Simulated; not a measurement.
# ZrS: core levels, part 2 of 2

Aim: core-level binding energies of ZrS from total-energy differences with a core hole, after relaxing the positions. The cell is an entry of the Crystallography Open Database (COD). Planned: a relaxation, then core holes.

DFT, PBE, plane-wave PAW, default files, scalar-relativistic.

### Step 3. Core-level binding energies

The COD entry's cell or inner coordinates are ideal or old and differ from later refinements, so a difference from it is no clean test against experiment.

input.yaml reads:

```yaml
crystal:
  lattice:
    - [0.0, 5.25, 5.25]
    - [5.25, 0.0, 5.25]
    - [5.25, 5.25, 0.0]
  atoms:
    - { symbol: Zr, position: [0.0, 0.0, 0.0] }
    - { symbol: Zr, position: [0.0, 0.0, 0.5] }
    - { symbol: Zr, position: [0.0, 0.5, 0.0] }
    - { symbol: Zr, position: [0.0, 0.5, 0.5] }
    - { symbol: Zr, position: [0.5, 0.0, 0.0] }
    - { symbol: Zr, position: [0.5, 0.0, 0.5] }
    - { symbol: Zr, position: [0.5, 0.5, 0.0] }
    - { symbol: Zr, position: [0.5, 0.5, 0.5] }
    - { symbol: S, position: [0.25, 0.25, 0.25] }
    - { symbol: S, position: [0.25, 0.25, 0.75] }
    - { symbol: S, position: [0.25, 0.75, 0.25] }
    - { symbol: S, position: [0.25, 0.75, 0.75] }
    - { symbol: S, position: [0.75, 0.25, 0.25] }
    - { symbol: S, position: [0.75, 0.25, 0.75] }
    - { symbol: S, position: [0.75, 0.75, 0.25] }
    - { symbol: S, position: [0.75, 0.75, 0.75] }
kpoints:
  mp_grid: { grid: [4, 4, 4] }
scf:
  occupations: { method: fermi_dirac, width: 0.05 }
hamiltonian:
  xc: pbe
  pseudopotentials: { kind: paw }
output:
  forces: true
  efg:
    quadrupole_moments_barn: { Zr: -0.176, S: -0.0694 }
    contact_densities: true
  core_levels:
    shells: { Zr: "3d", S: "2p" }
    counted_from: fermi_level
    add_spin: false
```

Launch:

```sh
> dft run input.yaml --threads 1 --pin off --max-ram 2560MiB --backend cpu --events-out ev --progress --plain --runs-dir out
```

The program printed:

```text
Warning: RAYON_NUM_THREADS=1 ignored (pool sized by the plan → 1); use --threads N
Zr: output.efg is read without spin–orbit coupling, which moves field gradients at and beside such atoms by some per cent and up to a factor of two; PAW files take it under magnetization.noncollinear and magnetization.spin_orbit
Engine: dft, aarch64-unknown-linux-gnu
Pseudopotentials: kind: paw
Pseudopotential: Zr, paw, valence charge 12, recommended cutoff 420 eV (normal), Zr.paw
Pseudopotential: S, paw, valence charge 6, recommended cutoff 420 eV (normal), S.paw
Functional definition: PBE
  parameter kappa = 0.804
  parameter beta = 0.06672455060314922
  exchange = pbe_x(kappa = kappa, mu = beta*pi^2/3)
  correlation = pbe_c(beta = beta)
Crystal: 16 atoms, lattice volume = 289.406 Å³
Basis set: ecut = 420 eV, 5673 PW (Γ), exchange–correlation on 100×100×100 points (8 copies of the dense FFT grid, shifted against one another)
Bands: 88, of which v1, the nominal top of the filled ones, is band 72 counted from 1 (71 counted from 0)
Symmetry: 384 space group operations
Space group: Fm-3m (ITA 225), of the structure as read, at distance tolerance 6.6e-5 Å
k-points: 8 of 64
Non-local potential: Zr, projectors of the file, l = 0: 3, l = 1: 2, l = 2: 2, l = 3: 2
Non-local potential: S, projectors of the file, l = 0: 2, l = 1: 2, l = 2: 2
PAW form: soft (Blöchl's): semilocal exchange-correlation on the pseudo side does not see the compensation charge
PAW one-centre angular grid: Zr, 590 points (default); XC on 64 Gauss nodes
PAW one-centre angular grid: S, 110 points (default); XC on 64 Gauss nodes
Initial density: superposition of atomic densities (neutral atoms: chi_scale 0, normalization atom), corrected by the library's trained network
Initial wavefunctions: pseudopotential atomic-orbital guess
Functional: x = pbe(κ = 0.804, μ = 0.2195149727645171), c = pbe(β = 0.06672455060314922)
SCF iter   1: F=—  HF=-40709.470461 eV  |F-HF|=—  |Δ(HF+E_count)|=         —  Δρ=1.30e-3  dr2=2.05e-3  ethr=1.77e-3  ⟨swp⟩=6.0  Hψ=2653  notcnv=0
preconditioner: auto → Kerker (q_TF=auto, 2.429 Å⁻¹)  [metal: Δε(μ)=0.050 eV  Ē_g=7.799 eV  σ=0.050 eV  W_gap=0.24  n_scr=64 (ndim 8)  ℏωp=19.5 eV  f_vac=0.000  D(μ)=10.34/eV (n_scr^D=64)]
SCF iter   2: F=—  HF=-40709.461137 eV  |F-HF|=—  |Δ(HF+E_count)|=   9.32e-3  Δρ=7.07e-4  dr2=6.17e-4  ethr=1.42e-6  ⟨swp⟩=2.4  Hψ=1407  notcnv=0
SCF iter   3: F=—  HF=-40709.462554 eV  |F-HF|=—  |Δ(HF+E_count)|=   1.42e-3  Δρ=1.14e-4  dr2=2.12e-5  ethr=4.29e-7  ⟨swp⟩=2.0  Hψ=966  notcnv=0
SCF iter   4: F=—  HF=-40709.462690 eV  |F-HF|=—  |Δ(HF+E_count)|=   1.35e-4  Δρ=2.63e-5  dr2=8.95e-7  ethr=1.47e-8  ⟨swp⟩=2.1  Hψ=1022  notcnv=0
iter 5 did not close the SCF: its close was put off for the readings that it lacked (scf_convergence_deferred on its scf_iter line)
SCF iter   5: F=-40709.462693 eV  HF=-40709.462693 eV  |F-HF|=1.32e-8  |Δ(HF+E_count)|=   3.05e-6  Δρ=2.93e-6  dr2=1.37e-8  ethr=6.22e-10  ⟨swp⟩=2.0  Hψ=1048  notcnv=0
SCF iter   6: F=-40709.462693 eV  HF=-40709.462693 eV  |F-HF|=3.64e-11  |Δ(HF+E_count)|=   1.79e-8  Δρ=6.89e-7  dr2=6.76e-10  ethr=9.51e-12  ⟨swp⟩=4.0  Hψ=2448  notcnv=0
SCF 1 converged in 6 iterations: F = -40709.462693 eV  dr2 = 6.76e-10
── core hole 1/2: 3d of Zr 0 ──
── 3d of Zr 0: 179.022 eV over the cell without the hole, in 8 iterations ──
── core hole 2/2: 2p of S 8 ──
── 2p of S 8: 163.387 eV over the cell without the hole, in 8 iterations ──
SCF converged after 6 iterations
Free energy (F): -40709.462693 eV
Harris-Foulkes:  -40709.462693 eV  (|F-HF|=3.64e-11)
Internal energy: -40709.375996 eV  (E = F + TS)
E sigma→0 (E₀):  -40709.419345 eV
Entropy (-TS):   -0.086696 eV (-5.419 meV/atom)
Fermi energy:    14.675988 eV
--- Per-component energies (eV) ---
  E_band       = -578.791344
  E_kinetic    = 3555.234710
  E_local      = -5594.332787  (includes V_loc(G=0)·N_el)
  E_nonlocal   = 862.237690
  E_hartree    = 1765.607446
  E_xc         = -2086.912979
  E_vxc        = -2250.827738  (∫ρ·V_xc dr)
  E_paw        = -28435.374558  (= ΣΔE_a)
  E_vpaw       = -682.317387  (= ΣTr[D̂ρ^β])
  E_aug_tail   = 0.000212  (compensation charges beyond the density's cutoff)
  E_ewald      = -10775.835730
  E_smearing   = -0.086696  (= −TS)
  E_closure    = 0.000000  (closes the sum)
  Σ components = -40709.462693   (vs F -40709.462693, Δ=0.00e0)
--- Forces (eV/Å), atoms counted from 1 ---
  atom   1  Zr     0.00000000     0.00000000    -0.00000000
  atom   2  Zr     0.00000000    -0.00000000     0.00000000
  atom   3  Zr     0.00000000    -0.00000000    -0.00000000
  atom   4  Zr     0.00000000    -0.00000000     0.00000000
  atom   5  Zr     0.00000000     0.00000000     0.00000000
  atom   6  Zr     0.00000000    -0.00000000     0.00000000
  atom   7  Zr     0.00000000    -0.00000000     0.00000000
  atom   8  Zr     0.00000000     0.00000000     0.00000000
  atom   9  S     -0.00000000     0.00000000     0.00000000
  atom  10  S     -0.00000000     0.00000000     0.00000000
  atom  11  S      0.00000000     0.00000000     0.00000000
  atom  12  S      0.00000000     0.00000000    -0.00000000
  atom  13  S      0.00000000     0.00000000    -0.00000000
  atom  14  S      0.00000000     0.00000000    -0.00000000
  atom  15  S     -0.00000000    -0.00000000     0.00000000
  atom  16  S      0.00000000     0.00000000    -0.00000000
  max |Σ_I F_I| component: 4.91e-25 eV/Å
--- PAW observables at the nuclei: V_zz in 10²¹ V/m², potentials from the cell's mean, atoms counted from 1 ---
  atom   1  Zr V_zz =    +0.000000   η = 0.0000   by run symmetry: forbidden   C_q = -0.0000 MHz
            electrostatic potential = -5927.279851 V   contact ρ = 490503.763685 e/Å³
  atom   2  Zr V_zz =    +0.000000   η = 0.0000   by run symmetry: forbidden   C_q = -0.0000 MHz
            electrostatic potential = -5927.279851 V   contact ρ = 490503.763685 e/Å³
  atom   3  Zr V_zz =    +0.000000   η = 0.0000   by run symmetry: forbidden   C_q = -0.0000 MHz
            electrostatic potential = -5927.279851 V   contact ρ = 490503.763685 e/Å³
  atom   4  Zr V_zz =    +0.000000   η = 0.0000   by run symmetry: forbidden   C_q = -0.0000 MHz
            electrostatic potential = -5927.279851 V   contact ρ = 490503.763685 e/Å³
  atom   5  Zr V_zz =    +0.000000   η = 0.0000   by run symmetry: forbidden   C_q = -0.0000 MHz
            electrostatic potential = -5927.279851 V   contact ρ = 490503.763685 e/Å³
  atom   6  Zr V_zz =    +0.000000   η = 0.0000   by run symmetry: forbidden   C_q = -0.0000 MHz
            electrostatic potential = -5927.279851 V   contact ρ = 490503.763685 e/Å³
  atom   7  Zr V_zz =    +0.000000   η = 0.0000   by run symmetry: forbidden   C_q = -0.0000 MHz
            electrostatic potential = -5927.279851 V   contact ρ = 490503.763685 e/Å³
  atom   8  Zr V_zz =    +0.000000   η = 0.0000   by run symmetry: forbidden   C_q = -0.0000 MHz
            electrostatic potential = -5927.279851 V   contact ρ = 490503.763685 e/Å³
  atom   9  S  V_zz =    -0.000000   η = 0.0000   by run symmetry: forbidden   C_q = +0.0000 MHz
            electrostatic potential = -1639.091427 V   contact ρ = 19763.551594 e/Å³
  atom  10  S  V_zz =    -0.000000   η = 0.0000   by run symmetry: forbidden   C_q = +0.0000 MHz
            electrostatic potential = -1639.091427 V   contact ρ = 19763.551594 e/Å³
  atom  11  S  V_zz =    -0.000000   η = 0.0000   by run symmetry: forbidden   C_q = +0.0000 MHz
            electrostatic potential = -1639.091427 V   contact ρ = 19763.551594 e/Å³
  atom  12  S  V_zz =    -0.000000   η = 0.0000   by run symmetry: forbidden   C_q = +0.0000 MHz
            electrostatic potential = -1639.091427 V   contact ρ = 19763.551594 e/Å³
  atom  13  S  V_zz =    -0.000000   η = 0.0000   by run symmetry: forbidden   C_q = +0.0000 MHz
            electrostatic potential = -1639.091427 V   contact ρ = 19763.551594 e/Å³
  atom  14  S  V_zz =    -0.000000   η = 0.0000   by run symmetry: forbidden   C_q = +0.0000 MHz
            electrostatic potential = -1639.091427 V   contact ρ = 19763.551594 e/Å³
  atom  15  S  V_zz =    -0.000000   η = 0.0000   by run symmetry: forbidden   C_q = +0.0000 MHz
            electrostatic potential = -1639.091427 V   contact ρ = 19763.551594 e/Å³
  atom  16  S  V_zz =    +0.000000   η = 0.0000   by run symmetry: forbidden   C_q = -0.0000 MHz
            electrostatic potential = -1639.091427 V   contact ρ = 19763.551594 e/Å³
--- Band table (eV; the first three rows and the last of 8) ---
  k-point 0: bands = ["-35.3654", "-35.3396", "-35.3396", "-35.3396", "-35.3396", "-35.3315", "-35.3315", "-35.3315", "-13.6785", "-13.6785", "-13.6785", "-13.6785", "-13.6035", "-13.6035", "-13.6035", "-13.4420", "-13.4420", "-13.4420", "-13.4420", "-13.4420", "-13.4420", "-13.3652", "-13.3652", "-13.3652", "-13.3652", "-13.3652", "-13.3652", "-13.3652", "-13.3652", "-13.3350", "-13.3350", "-13.3350", "-1.2573", "-0.4153", "-0.4153", "-0.4153", "0.2790", "0.2790", "0.2790", "0.2790", "6.5955", "6.5955", "6.5955", "6.5955", "8.3405", "8.3405", "8.3405", "8.6371", "8.6371", "8.6371", "8.6371", "8.6371", "8.6371", "8.6371", "8.6371", "10.1194", "10.1194", "10.1194", "10.1194", "10.1194", "10.1194", "11.0542", "11.0542", "11.0542", "11.1988", "11.1988", "11.1988", "13.2754", "13.2754", "13.2754", "13.9475", "13.9475", "15.1274", "15.1274", "15.1274", "16.0842", "16.0842", "16.0842", "16.0842", "16.0842", "16.0842", "16.0842", "16.0842", "16.3917", "16.3917", "16.3917", "16.3917", "16.4695"]
  k-point 1: bands = ["-35.3616", "-35.3434", "-35.3384", "-35.3384", "-35.3384", "-35.3327", "-35.3327", "-35.3327", "-13.6528", "-13.6528", "-13.6528", "-13.6302", "-13.5882", "-13.5882", "-13.5882", "-13.4582", "-13.4582", "-13.4582", "-13.4308", "-13.4308", "-13.4308", "-13.3923", "-13.3923", "-13.3923", "-13.3874", "-13.3765", "-13.3765", "-13.3765", "-13.3608", "-13.3608", "-13.3394", "-13.3394", "-1.0644", "-0.3204", "-0.3204", "-0.3204", "0.0083", "0.1691", "0.1691", "0.1691", "6.9039", "6.9039", "6.9039", "7.1083", "8.2187", "8.2187", "8.2187", "8.6332", "8.6332", "8.6332", "8.8069", "8.8069", "8.8069", "8.8539", "8.8539", "9.3897", "9.3897", "9.3897", "9.8312", "9.8312", "9.8312", "10.0416", "10.4092", "10.4092", "11.9758", "11.9758", "11.9758", "13.5941", "13.5941", "13.6207", "14.8541", "14.8541", "14.8541", "14.8799", "14.8799", "15.0416", "15.4401", "15.4401", "15.6534", "15.6534", "15.6534", "16.1819", "16.1819", "16.1819", "16.3669", "16.3669", "16.3669", "16.8424"]
  k-point 2: bands = ["-35.3525", "-35.3525", "-35.3355", "-35.3355", "-35.3355", "-35.3355", "-35.3355", "-35.3355", "-13.5988", "-13.5988", "-13.5988", "-13.5988", "-13.5988", "-13.5988", "-13.5109", "-13.5109", "-13.4482", "-13.4482", "-13.4482", "-13.4482", "-13.4482", "-13.4482", "-13.4038", "-13.4038", "-13.4038", "-13.4038", "-13.4038", "-13.4038", "-13.3501", "-13.3501", "-13.3501", "-13.3501", "-0.5644", "-0.5644", "-0.0831", "-0.0831", "-0.0831", "-0.0831", "-0.0831", "-0.0831", "7.6599", "7.6599", "7.6599", "7.6599", "7.6599", "7.6599", "8.4090", "8.4090", "8.7425", "8.7425", "8.7425", "8.7425", "8.7425", "8.7425", "9.2655", "9.2655", "9.2655", "9.2655", "9.2655", "9.2655", "9.4818", "9.4818", "9.4818", "9.4818", "13.3057", "13.3057", "13.3057", "13.3057", "13.3057", "13.3057", "14.1463", "14.1463", "14.3750", "14.3750", "14.3750", "14.3750", "16.3959", "16.3959", "16.3959", "16.3959", "16.3959", "16.3959", "16.5714", "16.5714", "16.5714", "16.5714", "16.5714", "16.5714"]
  k-point 7: bands = ["-35.3458", "-35.3458", "-35.3458", "-35.3458", "-35.3338", "-35.3338", "-35.3338", "-35.3338", "-13.5649", "-13.5649", "-13.5649", "-13.5649", "-13.5319", "-13.5319", "-13.5319", "-13.5319", "-13.5036", "-13.5036", "-13.5036", "-13.5036", "-13.4084", "-13.4084", "-13.4084", "-13.4084", "-13.4079", "-13.4079", "-13.4079", "-13.4079", "-13.3671", "-13.3671", "-13.3671", "-13.3671", "-0.3678", "-0.3678", "-0.3678", "-0.3678", "-0.0293", "-0.0293", "-0.0293", "-0.0293", "7.7330", "7.7330", "7.7330", "7.7330", "7.8313", "7.8313", "7.8313", "7.8313", "8.7542", "8.7542", "8.7542", "8.7542", "8.8734", "8.8734", "8.8734", "8.8734", "9.3343", "9.3343", "9.3343", "9.3343", "9.6390", "9.6390", "9.6390", "9.6390", "13.1843", "13.1843", "13.1843", "13.1843", "14.7683", "14.7683", "14.7683", "14.7683", "14.9668", "14.9668", "14.9668", "14.9668", "15.1459", "15.1459", "15.1459", "15.1459", "15.6471", "15.6471", "15.6471", "15.6471", "16.0866", "16.0866", "16.0866", "16.0866"]
--- Core levels from the Fermi level (as output.core_levels.counted_from types it; a hole's nearest image at 7.4 Å) ---
  the holes have no spin, as output.core_levels.add_spin types it
  atom         alike  shell      binding/eV   shift/eV difference/eV images/eV   SCF
  Zr 0             8     3d         179.022     +0.000       179.022         –     8
  S 8              8     2p         163.387     +0.000       163.387         –     8
  the dataset of Zr with a 3d hole: scattering error 0.000 eV; free atom: scalar-relativistic, large and small components
  the two lines of Zr's 3d: 3d3/2 +1.430 eV and 3d5/2 -0.953 eV off its levels, 2 : 3 in strength
  the dataset of S with a 2p hole: scattering error 0.001 eV (0.001 eV in the local channel); free atom: scalar-relativistic, large and small components
  the two lines of S's 2p: 2p1/2 +0.804 eV and 2p3/2 -0.402 eV off its levels, 1 : 2 in strength
```

It took 59 s on 1 thread of Arm Neoverse V1, shared host; peak memory 0.64 GiB.

The levels, counted from the Fermi level:

| atom | shell | alike | binding, weighted centre (eV) | shift (eV) | image term (eV) | lines (eV) |
| --- | --- | --- | --- | --- | --- | --- |
| Zr 1 | 3d | 8 | 179.02 | +0.00 | 0.00 | 3d3/2 180.45, 3d5/2 178.07 |
| S 9 | 2p | 8 | 163.39 | +0.00 | 0.00 | 2p1/2 164.19, 2p3/2 162.98 |

Atoms are counted from 1 here and from 0 in the log's table.

Simulated Zr 3d line (Gaussians 0.9 eV wide):

binding energy (eV), intensity and a bar:
```
   175.57          0 
   175.96          0 
   176.33          0 
   176.73          0 
   177.12          5 ##
   177.52         36 ############
   177.89         90 ##############################
   178.29         85 #############################
   178.68         28 #########
   179.08          3 #
   179.45          2 #
   179.84         19 ######
   180.24         57 ###################
   180.63         60 ####################
   181.00         24 ########
   181.40          3 #
   181.79          0 
   182.19          0 
   182.56          0 
   182.95          0
```

### Step 4. Results

What follows sums up all 2 parts.

```
                                               quantity                                                                        value
Zr 3d binding energy (weighted centre of the two lines)                            179.02 eV; offsets 3d3/2 +1.43 eV, 3d5/2 -0.95 eV
 S 2p binding energy (weighted centre of the two lines)                            163.39 eV; offsets 2p1/2 +0.80 eV, 2p3/2 -0.40 eV
                                         state (step 2)  no gap over 0.1 eV on the mesh, largest force 0.000 eV/Å, pressure -1.7 GPa
                       V_zz by site, step 2 (10²¹ V/m²)                                                         all zero by symmetry
                         contact density, step 2 (a₀⁻³)                                                         Zr 72685.2, S 2928.7
```

What this shows: The levels are counted from the Fermi level. Absolute values at this level can be off by an eV or more, and the 3d and 4f lines of heavy atoms by several eV. Multiplets and satellites aren't calculated. A hole's nearest image is 7.4 Å away in this 16-atom cell. All gradients vanish by symmetry in step 2.
